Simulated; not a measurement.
Set up this calculation, as the native input.

```yaml
Task: relaxation of cell and atoms
Functional: PBE
Potentials_or_basis: built-in PAW
Cutoff: "420 eV (not typed: the program's choice for these potentials)"
k_mesh: 8 × 8 × 8
Occupations: fermi-dirac, width 0.05 eV
Spin: no spin polarisation
```

The system is MgAu.

```xyz
2
Lattice="3.2590 0.0000 0.0000 0.0000 3.2590 0.0000 0.0000 0.0000 3.2590" Properties=species:S:1:pos:R:3 pbc="T T T"
Au    0.0000    0.0000    0.0000
Mg    1.6295    1.6295    1.6295
```

One way to write it, as run:

input.yaml

```yaml
crystal:
  lattice:
    - [3.259, 0.0, 0.0]
    - [0.0, 3.259, 0.0]
    - [0.0, 0.0, 3.259]
  atoms:
    - { symbol: Au, position: [0.0, 0.0, 0.0] }
    - { symbol: Mg, position: [0.5, 0.5, 0.5] }
hamiltonian:
  xc: pbe
  pseudopotentials: { kind: paw }
kpoints:
  mp_grid: { grid: [8, 8, 8] }
scf:
  occupations: { method: fermi_dirac, width: 0.05 }
output:
  forces: true
  stress: true
  eigenvalues: true
relax:
  f_tol: 0.01
  max_steps: 40
  cell: { stress_tol: 0.05 }
```

Potentials or basis: built-in PAW.

The run is started by

```console
$ dft run input.yaml --threads 2 --pin off --max-ram 5632MiB --backend cpu --events-out ev --progress --plain --runs-dir out
```

Results of the run:

```
Relaxed volume                         : 18.13 Å³/atom
Relaxed cell                           : a = 3.310 Å, b = 3.310 Å, c = 3.310 Å, α = 90.00°, β = 90.00°, γ = 90.00°
Space group after relaxing (to 0.05 Å) : Pm-3m (No. 221)
Energy gained by relaxing              : 10.3 meV/atom
Ionic steps                            : 5
Pressure after relaxing                : 0.0 GPa
Band gap on the k mesh                 : none (metal or under the smearing width)
```

Caveat: the plane-wave basis is chosen anew once the cell has moved, so the energies of steps on either side of that aren't comparable.

Wall time 4.4 s on 2 threads of Arm Neoverse V1 (shared host), peak memory 0.3 GiB.
